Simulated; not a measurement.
## SCF log, Sr2RuO4

System: Sr2RuO4, an experimental structure (space group I4/mmm); the cell holds 7 atoms. Source: COD entry 2001493; the sample's temperature and pressure aren't taken into account, and it need not be the stable phase.

Theory: development build ahead of 0.2.0, DFT, PBE, PAW, plane waves, scalar-relativistic.

Input file:

```yaml
crystal:
  lattice:
    - [-1.93015, 1.93015, 6.3645]
    - [1.93015, -1.93015, 6.3645]
    - [1.93015, 1.93015, -6.3645]
  atoms:
    - { symbol: Sr, position: [0.14684, 0.14684, 0.0] }
    - { symbol: Sr, position: [0.85316, 0.85316, 0.0] }
    - { symbol: Ru, position: [0.5, 0.5, 0.0] }
    - { symbol: O, position: [0.5, 0.0, 0.5] }
    - { symbol: O, position: [0.0, 0.5, 0.5] }
    - { symbol: O, position: [0.3381, 0.3381, 0.0] }
    - { symbol: O, position: [0.6619, 0.6619, 0.0] }
hamiltonian:
  xc: pbe
  pseudopotentials: { kind: paw }
basis:
  ecutwfc: 420
kpoints:
  mp_grid: { grid: [5, 5, 7] }
scf:
  occupations: { method: fermi_dirac, width: 0.03 }
  lower_state_search: "off"
output:
  forces: true
  stress: true
  write_density: true
  write_potential: true
  elf: true
  volumetric_format: npy
```

The run was started with:
```sh
dft run input.yaml --threads 2 --pin off --max-ram 5120MiB --backend cpu --events-out ev --progress --plain --runs-dir out
```

Program output, abridged:

```
Warning: crystal.symmetry: narrowed to the stabiliser of the k-point mesh — unitary ops 16 → 4; excluded 12 operations that carry a point of the 5×5×7 mesh (shift [0, 0, 0]) off the mesh (the run samples exactly the mesh kpoints.mp_grid names, as under crystal.symmetry.detect: false, and its converged state has the mesh's symmetry, not the crystal's; [...]
basis.fft_grid_basis auto: the FFT boxes are laid along the combinations [[1, -1, 0], [0, 1, 0], [1, 0, 1]] of the cell's own vectors, 5.459, 6.925 and 3.860 Å long. The dense box has 40×48×27 points. Along the cell's own vectors, as sized, it would have 48×48×48, 2.13 times as many. [...]
Pseudopotentials: kind: paw
Pseudopotential: Sr, paw, valence charge 10, recommended cutoff 420 eV (normal), Sr.paw
Pseudopotential: Ru, paw, valence charge 16, recommended cutoff 420 eV (normal), Ru.paw
Pseudopotential: O, paw, valence charge 6, recommended cutoff 420 eV (normal), O.paw
Functional definition: PBE
Crystal: 7 atoms, lattice volume = 94.843 Å³
Basis set: ecut = 420 eV, 1897 PW (Γ), FFT grids on a1−a2, a2, a1+a3, exchange–correlation on 80×96×54 points (8 copies of the dense FFT grid, shifted against one another)
Bands: 37, of which v1, the nominal top of the filled ones, is band 30 counted from 1 (29 counted from 0)
Symmetry: 4 space group operations
k-points: 54 of 175
Non-local potential: Sr, projectors of the file, l = 0: 3, l = 1: 2, l = 2: 2
Non-local potential: Ru, projectors of the file, l = 0: 3, l = 1: 2, l = 2: 2, l = 3: 1
Non-local potential: O, projectors of the file, l = 0: 2, l = 1: 2, l = 2: 1
Initial density: superposition of atomic densities (neutral atoms: chi_scale 0, normalization atom), corrected by the library's trained network
Initial wavefunctions: pseudopotential atomic-orbital guess
Functional: x = pbe(κ = 0.804, μ = 0.2195149727645171), c = pbe(β = 0.06672455060314922)
SCF iter   1: F=—  HF=-15241.592401 eV  |F-HF|=—  |Δ(HF+E_count)|=         —  Δρ=2.53e-3  dr2=2.40e-3  ethr=1.77e-3  ⟨swp⟩=8.3  Hψ=9936  notcnv=0  defer=14
preconditioner: auto → LDOS  [metal: Δε(μ)=0.008 eV  Ē_g=13.260 eV  σ=0.030 eV  W_gap=0.06  n_scr=32 (ndim 8)  ℏωp=26.4 eV  f_vac=0.015  D(μ)=4.29/eV (n_scr^D=32)  β→1.0]
SCF iter   2: F=—  HF=-15241.598982 eV  |F-HF|=—  |Δ(HF+E_count)|=   6.58e-3  Δρ=1.58e-3  dr2=1.59e-3  ethr=3.99e-6  ⟨swp⟩=3.2  Hψ=4998  notcnv=0  defer=97
SCF iter   3: F=—  HF=-15241.598608 eV  |F-HF|=—  |Δ(HF+E_count)|=   3.74e-4  Δρ=6.13e-4  dr2=2.36e-4  ethr=2.65e-6  ⟨swp⟩=2.0  Hψ=3083  notcnv=0  defer=97
SCF iter   4: F=—  HF=-15241.598572 eV  |F-HF|=—  |Δ(HF+E_count)|=   3.58e-5  Δρ=2.24e-4  dr2=4.47e-5  ethr=3.93e-7  ⟨swp⟩=2.0  Hψ=2551  notcnv=0  defer=97
SCF iter   5: F=—  HF=-15241.598601 eV  |F-HF|=—  |Δ(HF+E_count)|=   2.87e-5  Δρ=1.29e-4  dr2=2.06e-5  ethr=7.45e-8  ⟨swp⟩=1.7  Hψ=2649  notcnv=0  defer=97
SCF iter   6: F=—  HF=-15241.598599 eV  |F-HF|=—  |Δ(HF+E_count)|=   2.10e-6  Δρ=1.00e-4  dr2=8.09e-6  ethr=3.43e-8  ⟨swp⟩=2.0  Hψ=2165  notcnv=0  defer=97
SCF iter   7: F=—  HF=-15241.598597 eV  |F-HF|=—  |Δ(HF+E_count)|=   1.42e-6  Δρ=3.49e-5  dr2=1.29e-6  ethr=1.35e-8  ⟨swp⟩=2.6  Hψ=3325  notcnv=0  defer=97
SCF iter   8: F=-15241.598597 eV  HF=-15241.598597 eV  |F-HF|=2.98e-8  |Δ(HF+E_count)|=   2.28e-7  Δρ=6.96e-6  dr2=4.39e-8  ethr=1.67e-10  ⟨swp⟩=15.0  Hψ=16486  notcnv=0
SCF 1 converged in 8 iterations: F = -15241.598597 eV  dr2 = 4.39e-8
  greatest PAW one-centre occupation: 0.997 electrons in one spin orbital (limit 2), on the Ru atom at site 2 (counted from 0), in its partial waves of l = 0
SCF converged after 8 iterations
Free energy (F): -15241.598597 eV
Harris-Foulkes:  -15241.598597 eV  (|F-HF|=2.98e-8)
Internal energy: -15241.586000 eV  (E = F + TS)
E sigma→0 (E₀):  -15241.592299 eV
Entropy (-TS):   -0.012597 eV (-1.800 meV/atom)
Fermi energy:    11.627856 eV
--- Per-component energies (eV) ---
  E_band       = -298.884225
  E_kinetic    = 1707.523657
  E_local      = -4972.940279  (includes V_loc(G=0)·N_el)
  E_nonlocal   = 939.740908
  E_hartree    = 1706.914024
  E_xc         = -834.769489
  E_vxc        = -943.282938  (∫ρ·V_xc dr)
  E_paw        = -9481.180866  (= ΣΔE_a)
  E_vpaw       = -443.754731  (= ΣTr[D̂ρ^β])
  E_aug_tail   = 0.009515  (compensation charges beyond the density's cutoff)
  E_ewald      = -4306.883469
  E_smearing   = -0.012597  (= −TS)
  E_closure    = -0.000000  (closes the sum)
  Σ components = -15241.598597   (vs F -15241.598597, Δ=0.00e0)
--- Forces (eV/Å), atoms counted from 1 ---
  atom   1  Sr    -0.00035735    -0.00035735     0.12145930
  atom   2  Sr     0.00035735     0.00035735    -0.12145930
  atom   3  Ru     0.00000000     0.00000000     0.00000000
  atom   4  O      0.00000000    -0.00000000     0.00000000
  atom   5  O     -0.00000000     0.00000000     0.00000000
  atom   6  O     -0.00007150    -0.00007150    -0.30457150
  atom   7  O      0.00007150     0.00007150     0.30457150
  max |Σ_I F_I| component: 0.00e0 eV/Å
--- Stress (GPa, compression-positive) ---
        2.946819      -0.015949      -0.001541
       -0.015949       2.946819      -0.001541
       -0.001541      -0.001541       4.370581
  P = ⅓ Tr σ = 3.4214 GPa (34.214 kbar)
--- Band table (eV; the first three rows and the last of 54) ---
  k-point 0: bands = ["-62.4690", "-32.5845", "-32.5810", "-32.2653", "-22.5132", "-22.4348", "-8.5267", "-7.6623", "-6.1694", "-5.7679", "-4.5048", "-4.5046", "-4.4063", "-4.4061", "-4.0758", "-4.0352", "6.3360", "6.3365", "6.6075", "6.6846", "7.5821", "7.9198", "7.9214", "8.2858", "8.2858", "8.8255", "9.4593", "9.5965", "9.5971", "10.6602", "10.6617", "11.9471", "13.2602", "14.8483", "15.1689", "16.0143", "16.8919"]
  k-point 1: bands = ["-62.4689", "-32.5893", "-32.5859", "-32.2646", "-22.4981", "-22.4319", "-8.3298", "-7.6014", "-6.3043", "-5.9578", "-4.5766", "-4.3950", "-4.3862", "-4.2594", "-4.0434", "-3.9593", "5.6852", "5.7317", "6.1516", "6.4099", "6.7329", "7.0815", "8.0152", "8.2055", "8.7845", "8.9955", "9.4557", "9.4916", "10.1271", "10.7061", "10.7822", "13.4444", "13.7172", "15.6413", "15.7122", "16.6641", "17.3717"]
  k-point 2: bands = ["-62.4686", "-32.6000", "-32.5967", "-32.2632", "-22.4654", "-22.4256", "-7.8491", "-7.4575", "-6.3438", "-6.0629", "-4.7345", "-4.3908", "-4.3598", "-4.2669", "-4.1233", "-3.8900", "4.2884", "4.5985", "5.1271", "5.6613", "6.0512", "6.8011", "8.4540", "8.5193", "8.5640", "9.1084", "9.3460", "9.4491", "11.3300", "11.4087", "11.4324", "14.4799", "15.8774", "16.3570", "16.4815", "17.7021", "18.1663"]
  k-point 53: bands = ["-62.4689", "-32.5903", "-32.5822", "-32.2648", "-22.4813", "-22.4538", "-8.4335", "-7.6107", "-6.0847", "-5.9714", "-4.5253", "-4.5012", "-4.4636", "-4.3610", "-3.9842", "-3.9474", "5.5154", "6.2019", "6.2814", "6.7457", "7.2239", "7.3876", "7.7538", "7.8276", "8.5546", "8.9978", "9.1760", "9.2618", "9.9738", "10.9568", "11.0186", "12.7357", "14.2399", "14.9492", "15.9650", "16.7801", "17.4310"]
```

Among 9 converged runs of this cell from various starts and settings, this end is 1.1 meV/atom above the lowest found (spin-polarised, site moments Ru3 0.30 μB, total 0.57 μB per cell, no gap on the k-mesh).

A small moment in a metal is sensitive to the mesh and the smearing. With one magnetic atom in the cell its copies can only be parallel; orders in a larger cell may lie lower. The mesh is too coarse to rank close states of a metal with certainty: differences of some tens of meV/atom may change, at times in sign. The mesh has less symmetry than the lattice, which lowers the symmetry of the run.

The run took 6.6 s on 2 threads of Intel(R) Xeon(R) Platinum 8488C (Sapphire Rapids), with other jobs on the host, peak memory 0.51 GiB.
